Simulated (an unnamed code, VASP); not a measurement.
**One calculation of Cu2O (Cuprite), two programs**

```
CELL_PARAMETERS angstrom
4.26000 0.00000 0.00000
0.00000 4.26000 0.00000
0.00000 0.00000 4.26000
ATOMIC_POSITIONS crystal
Cu 0.75000 0.25000 0.75000
Cu 0.75000 0.75000 0.25000
Cu 0.25000 0.75000 0.75000
Cu 0.25000 0.25000 0.25000
O 0.50000 0.50000 0.50000
O 0.00000 0.00000 0.00000
```

Alike in both runs: task single point; functional RPBE; k mesh 6 × 6 × 6; occupations gaussian, width 0.02 eV; no spin polarisation.

```csv
,VASP,unnamed code
version,VASP 6.6.1,unnamed code
potentials or method,"VASP PAW PBE potentials, release 54 (Cu, O)",unnamed-code PAW
plane-wave cutoff (eV),520,420
valence electrons in the cell,56,88
```

The unnamed code gave:

```
gap on the k mesh at the Fermi level (eV) : 0.54
least direct gap on the mesh (eV)         : 0.54
pressure (GPa)                            : 7.6
```

What did VASP give for the same quantities?

gap on the k mesh at the Fermi level (eV): 0.54; least direct gap on the mesh (eV): 0.54; pressure (GPa): 8.4.

The functional is the same, so the differences come from potentials, cutoffs and numerics. The two sets of potentials don't hold the same shells in valence.

Caveats: the PAW data sets were made with another functional, which shifts forces and pressure a little (VASP); the pressure holds a Pulay correction of +0.4 GPa for the finite cutoff (unnamed code); the PAW data sets come from PBE, with cores solved anew for the run's functional, which leaves a small shift of forces and pressure (unnamed code). A k mesh can miss the band edges. RPBE gaps usually lie below the measured ones, often by a third to a half.

Cost of the runs:

|  | VASP | unnamed code |
| --- | --- | --- |
| wall time | not given | 9.9 s |
| run on | 1 core | 2 threads |
| processor | Intel Xeon Platinum 8488C (Sapphire Rapids) | Intel Xeon at 2.5 GHz (Skylake/Cascade Lake) |
| launch command | `mpirun -np 1 vasp_std > vasp.out` | `dft run input.yaml --threads 2 --pin off --max-ram 5632MiB --backend cpu --events-out ev --progress --plain --runs-dir out` |

Each run was timed once on a shared host, so it is rough. A run may also have computed things that aren't shown. The unnamed code was a development build.
